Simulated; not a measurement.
The system is NbRh.

```
CELL_PARAMETERS angstrom
2.84200 0.00000 0.00000
0.00000 2.84200 0.00000
0.00000 0.00000 3.80900
ATOMIC_POSITIONS crystal
Rh 0.50000 0.50000 0.50000
Nb 0.00000 0.00000 0.00000
```

| Quantity | Value |
| --- | --- |
| Program | unnamed code |
| Task | relaxation of cell and atoms |
| Functional | LDA |
| Potentials or basis | built-in PAW |
| Cutoff | 420 eV (not typed: the program's choice for these potentials) |
| k mesh | 9 × 9 × 7 |
| Occupations | fermi-dirac, width 0.05 eV |
| Spin | no spin polarisation |

At the start: volume 15.38 Å³/atom.

Task: How do energy, volume and symmetry change on relaxing?

Result: It ends after 5 steps and the volume is 14.99 Å³/atom (-2.5 %); space group P4/mmm (No. 123, to 0.05 Å).

Step by step:
```tsv
step	energy change (eV)	largest force (eV/Å)	volume (Å³)
1	0.0000	0.0000	30.77
2	-0.0191	0.0000	30.05
3	-0.0193	0.0000	29.99
4	-0.0193	0.0000	29.98
5	-0.0191	0.0000	29.98
```

Final structure:
```cif
data_structure
_symmetry_space_group_name_H-M 'P 1'
_symmetry_Int_Tables_number 1
_cell_length_a 2.8013
_cell_length_b 2.8013
_cell_length_c 3.8207
_cell_angle_alpha 90.000
_cell_angle_beta 90.000
_cell_angle_gamma 90.000
_cell_volume 29.98
loop_
_atom_site_label
_atom_site_type_symbol
_atom_site_fract_x
_atom_site_fract_y
_atom_site_fract_z
_atom_site_occupancy
Rh1 Rh 0.50000 0.50000 0.50000 1
Nb1 Nb 0.00000 0.00000 0.00000 1
```

Caveat: the plane-wave basis is chosen anew once the cell has moved, so the energies of steps on either side of that aren't comparable; the PAW data sets come from PBE, with cores solved anew for the run's functional, which leaves a small shift of forces and pressure.

The LDA cell relaxation behind this (2 atoms in its input) took 6.9 s on 2 threads of Arm Neoverse V1, with a peak memory of 0.32 GiB. Command: `dft run input.yaml --threads 2 --pin off --max-ram 5632MiB --backend cpu --events-out ev --progress --plain --runs-dir out`. The host was shared, so the time is rough. The program was a development build.
